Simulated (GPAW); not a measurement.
## PrZn in GPAW: convergence with density grid spacing (A)

Input of the first run (density grid spacing (A) 0.2); the others differ in this setting and in those tied to it:

run.py

```python
from ase import Atoms
from ase.dft.bandgap import bandgap
from ase.io import write
from ase.units import GPa
from gpaw import GPAW, PW

atoms = Atoms(['Pr', 'Zn'],
              cell=[[3.692, 0.0, 0.0],
                    [0.0, 3.692, 0.0],
                    [0.0, 0.0, 3.692]],
              scaled_positions=[[0.0, 0.0, 0.0],
                                [0.5, 0.5, 0.5]],
              pbc=True)
atoms.set_initial_magnetic_moments([2.0, 0.0])

calc = GPAW(mode=PW(800),
            h=0.2,
            xc='LDA',
            kpts={'size': (6, 6, 6), 'gamma': True},
            occupations={'name': 'fermi-dirac', 'width': 0.05},
            nbands=26,
            convergence={'density': 1e-05, 'energy': 1e-05},
            maxiter=100,
            txt='gpaw.txt')
atoms.calc = calc
energy = atoms.get_potential_energy()
forces = atoms.get_forces()
stress = atoms.get_stress()
calc.write('gs.gpw')
write('result.traj', atoms)
print(f'Energy: {energy:.6f} eV')
print('Forces (eV/A):')
print(forces.round(4))
print('Stress (GPa):', (stress / GPa).round(3))
print('Moments:', calc.get_magnetic_moments().round(3))
print('Fermi level:', round(calc.get_fermi_level(), 4), 'eV')
print(f'Gap: {bandgap(calc)[0]:.4f} eV, direct: {bandgap(calc, direct=True)[0]:.4f} eV')
```

Potentials or basis: the program's PAW data sets (release 1.2.1) made for this functional, pw.

Run with:

```bash
$ OMP_NUM_THREADS=1 python run.py
```

Hardware: 1 thread of Arm Neoverse V2 (shared host).

```
density grid spacing (A)  energy less the tightest run, at zero smearing (meV/atom)  SCF cycles  CPU time (s)  peak memory (GiB)
                    0.24                                                    refused           -             -                  -
                     0.2                                                       0.08          20            60               0.22
                    0.17                                                       0.00          20            75               0.23
                    0.15                                                       0.00          20            78               0.23
                    0.13                                                       0.00          20           120               0.26
                    0.11                                                       0.00          20           170               0.31
                    0.09                                                       0.00          20           260               0.41
```

Against the tightest run, the energy stays within 1 meV/atom from 0.2 on. The tightest run that finished is the yardstick and may itself not be fully converged.

Caveat, for the tightest run too: one-centre terms of the f shell are cut off; the magnetic or orbital state may not be the lowest; spin-orbit coupling is left out, which moves the levels of the heavy elements; without U or exact exchange the f levels are misplaced, which can close gaps and shift moments and volumes. The state reached can hang on the start; a lower one may exist.
